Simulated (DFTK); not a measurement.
# As (R-3m) in DFTK: notebook, part 2 of 2

DFTK 0.8.2. The steps go on from the part before.

## Step 8: Single point, PBEsol, 21.96 Å³/atom (volume scaled by 1.02)

run.jl reads:

```julia
using DFTK
using PseudoPotentialData
using Unitful, UnitfulAtomic
using LinearAlgebra, Printf
include("save.jl")
disable_threading()

# lattice vectors are the columns
lattice = austrip(1u"Å") * [  1.8807968987  -1.8807968987            0.0;
             1.0858785957   1.0858785957  -2.1717571915;
             3.5140619945   3.5140619945   3.5140619945]
symbols   = [:As, :As]
positions = [[0.226, 0.226, 0.226],
             [0.774, 0.774, 0.774]]
pseudopotentials = PseudoFamily("cp2k.nc.sr.pbe.v0_1.semicore.gth")
elements = Dict(s => ElementPsp(s, pseudopotentials) for s in unique(symbols))
atoms    = [elements[s] for s in symbols]

build_model(lattice, positions; symmetries=true) =
    model_DFT(lattice, atoms, positions;
              functionals=PBEsol(),
              temperature=austrip(0.05u"eV"),
              smearing=Smearing.FermiDirac(),
              symmetries)
Ecut  = 20.0  # hartree
kgrid = [6, 6, 6]
tol   = 1e-6
to_GPa = ustrip(uconvert(u"GPa", 1u"hartree/bohr^3"))

results["points"] = []
for scale in [0.94, 0.96, 0.98, 1.0, 1.02, 1.04, 1.06]
    println("\n=== scale = ", scale)
    model = build_model(cbrt(scale) * lattice, positions)
    basis = PlaneWaveBasis(model; Ecut, kgrid)
    t0 = time()
    scfres = self_consistent_field(basis;
                                   tol,
                                   nbandsalg=AdaptiveBands(model; n_bands_converge=10))
    seconds = time() - t0
    @printf "SCF: %d iterations, %.1f s\n" scfres.n_iter seconds
    forces = compute_forces_cart(scfres)
    stress = compute_stresses_cart(scfres)
    @printf "V = %.5f Å^3  F = %.8f Ha  max force = %.5f eV/Å  p = %.4f GPa\n" ustrip(auconvert(u"Å^3", model.unit_cell_volume)) scfres.energies.total ustrip(auconvert(u"eV/Å", maximum(norm, forces))) (-tr(stress) / 3 * to_GPa)
    push!(results["points"], save_scf!(scfres; forces, stress, d=Dict{String,Any}("seconds" => seconds, "n_matvec" => get(scfres, :n_matvec, 0))))
end

# third-order Birch-Murnaghan fit in x = V^(-2/3)
V = [0.94, 0.96, 0.98, 1.0, 1.02, 1.04, 1.06] * abs(det(lattice))
E = [p["total"] for p in results["points"]]
x = V .^ (-2 / 3)
c = [x .^ 0 x x .^ 2 x .^ 3] \ E
Δ = c[3]^2 - 3c[2] * c[4]
if Δ > 0
    x0 = (-c[3] + sqrt(Δ)) / 3c[4]
    B0 = 4 / 9 * x0^(7 / 2) * (2c[3] + 6c[4] * x0)
    @printf "V0 = %.4f Å^3  B0 = %.2f GPa\n" ustrip(auconvert(u"Å^3", x0^(-3 / 2))) B0 * to_GPa
end
```

Command:

```
$ julia --threads=1 run.jl  # one pass of the loop, scale = 1.02; save.jl only writes the numbers to a file and isn't shown; printed stress counts tension as positive
```

Results (log left out):

* Free energy: -343.0222 eV
* Pressure: -0.1 GPa
* Largest force: 0.336 eV/Å
* Band gap on the k mesh: none (metal or under the smearing width)

Caveat: GTH potentials come without recommended cutoffs, and this one wasn't checked for convergence; the potentials were made for another functional, which shifts forces and pressure.

## Step 9: Single point, PBEsol, 22.39 Å³/atom (volume scaled by 1.04)

run.jl is that of step 8.

Potentials or basis: cp2k.nc.sr.pbe.v0_1.semicore.gth (PBE, GTH).

Command:

```
$ julia --threads=1 run.jl  # one pass of the loop, scale = 1.04; save.jl only writes the numbers to a file and isn't shown; printed stress counts tension as positive
```

It converged, with:

```
Free energy            : -343.0195 eV
Pressure               : -1.5 GPa
Largest force          : 0.210 eV/Å
Band gap on the k mesh : none (metal or under the smearing width)
```

Caveat: GTH potentials come without recommended cutoffs, and this one wasn't checked for convergence; the potentials were made for another functional, which shifts forces and pressure.

## Step 10: Single point, PBEsol, 22.82 Å³/atom (volume scaled by 1.06)

run.jl is that of step 9.

Command:

```
$ julia --threads=1 run.jl  # one pass of the loop, scale = 1.06; save.jl only writes the numbers to a file and isn't shown; printed stress counts tension as positive
```

It converged, with:

* Free energy: -343.0094 eV
* Pressure: -2.8 GPa
* Largest force: 0.093 eV/Å
* Band gap on the k mesh: none (metal or under the smearing width)

Caveat: GTH potentials come without recommended cutoffs, and this one wasn't checked for convergence; the potentials were made for another functional, which shifts forces and pressure.

## Step 11: Equation of state, RPBE

Changes to run.jl since step 10:

```diff
@@ -7,11 +7,8 @@
 
-# lattice vectors are the columns
-lattice = austrip(1u"Å") * [  1.8807968987  -1.8807968987            0.0;
-             1.0858785957   1.0858785957  -2.1717571915;
-             3.5140619945   3.5140619945   3.5140619945]
-symbols   = [:As, :As]
-positions = [[0.226, 0.226, 0.226],
-             [0.774, 0.774, 0.774]]
-pseudopotentials = PseudoFamily("cp2k.nc.sr.pbe.v0_1.semicore.gth")
-elements = Dict(s => ElementPsp(s, pseudopotentials) for s in unique(symbols))
+lines     = readlines("POSCAR")
+lattice   = austrip(1u"Å") * parse(Float64, lines[2]) * hcat([parse.(Float64, split(l)) for l in lines[3:5]]...)
+symbols   = vcat([fill(Symbol(s), parse(Int, n)) for (s, n) in zip(split(lines[6]), split(lines[7]))]...)
+positions = [parse.(Float64, split(l)[1:3]) for l in lines[9:8+length(symbols)]]
+pseudopotentials = Dict(:As => "As.upf")
+elements = Dict(s => ElementPsp(s, pseudopotentials; rcut=10.0) for s in unique(symbols))
 atoms    = [elements[s] for s in symbols]
@@ -20,3 +17,3 @@
     model_DFT(lattice, atoms, positions;
-              functionals=PBEsol(),
+              functionals=[:gga_x_rpbe, :gga_c_pbe],
               temperature=austrip(0.05u"eV"),
@@ -24,4 +21,4 @@
               symmetries)
-Ecut  = 20.0  # hartree
-kgrid = [6, 6, 6]
+Ecut  = 42.0  # hartree
+kgrid = [5, 5, 5]
 tol   = 1e-6
@@ -37,3 +34,3 @@
                                    tol,
-                                   nbandsalg=AdaptiveBands(model; n_bands_converge=10))
+                                   nbandsalg=AdaptiveBands(model; n_bands_converge=20))
     seconds = time() - t0
```

POSCAR reads:

```
As
1.0
    1.8807968987      1.0858785957      3.5140619945
   -1.8807968987      1.0858785957      3.5140619945
    0.0000000000     -2.1717571915      3.5140619945
As
2
Direct
    0.2260000000      0.2260000000      0.2260000000
    0.7740000000      0.7740000000      0.7740000000
```

Potentials or basis: in-house norm-conserving set (PBE, scalar relativistic).

Command:

```
$ julia --threads=1 run.jl  # save.jl only writes the numbers to a file and isn't shown; printed stress counts tension as positive
```

The log of the run:

```text
=== scale = 0.94
n     Energy            log10(ΔE)   log10(Δρ)   Diag
---   ---------------   ---------   ---------   ----
  1   -212.2530875983                   -1.21    7.2
  2   -212.2536619278       -3.24       -1.63    1.0
  3   -212.2537597717       -4.01       -2.59    2.4
  4   -212.2537744294       -4.83       -2.91    3.3
  5   -212.2537747875       -6.45       -3.18    1.5
  6   -212.2537748747       -7.06       -3.73    1.0
  7   -212.2537748873       -7.90       -4.39    2.7
  8   -212.2537748883       -9.00       -4.72    2.3
  9   -212.2537748884      -10.04       -5.30    1.7
 10   -212.2537748884      -11.14       -5.79    2.3
[... 57 further cycles ...]
  2   -212.2606271207       -3.19       -1.63    1.0
  3   -212.2607355091       -3.97       -2.54    2.4
  4   -212.2607490602       -4.87       -2.99    3.4
  5   -212.2607493790       -6.50       -3.30    2.1
  6   -212.2607494411       -7.21       -3.82    1.1
  7   -212.2607494526       -7.94       -4.33    2.6
  8   -212.2607494533       -9.17       -4.89    1.8
  9   -212.2607494534      -10.04       -5.26    2.4
 10   -212.2607494534      -11.23       -5.71    1.3
 11   -212.2607494534      -11.84       -6.55    2.4
SCF: 11 iterations
V = 45.64463 Å^3  F = -212.26074945 Ha  max force = 0.04637 eV/Å  p = 1.0588 GPa
V0 = 46.3797 Å^3  B0 = 64.36 GPa
```

Results:

| Property | Result |
| --- | --- |
| Equilibrium volume | 23.19 Å³/atom (rough: see the caveat) |
| Bulk modulus at fixed shape and positions | 64 GPa (rough) |

Energy against volume, from the lowest point:
| volume (Å³/atom) | energy (meV/atom) |
| --- | --- |
| 20.239 | 94.89 |
| 20.669 | 66.32 |
| 21.100 | 43.55 |
| 21.530 | 26.01 |
| 21.961 | 13.20 |
| 22.392 | 4.67 |
| 22.822 | 0.00 |

Caveat: the k mesh is coarse (spacing up to 0.40 Å⁻¹), so the values aren't converged; the minimum lies near or beyond the end of the volumes run; the cell was scaled at fixed shape and fractional positions, which overstates the stiffness of a crystal with free parameters, most of all of layers and chains; the potentials were made for another functional, which shifts forces and pressure.
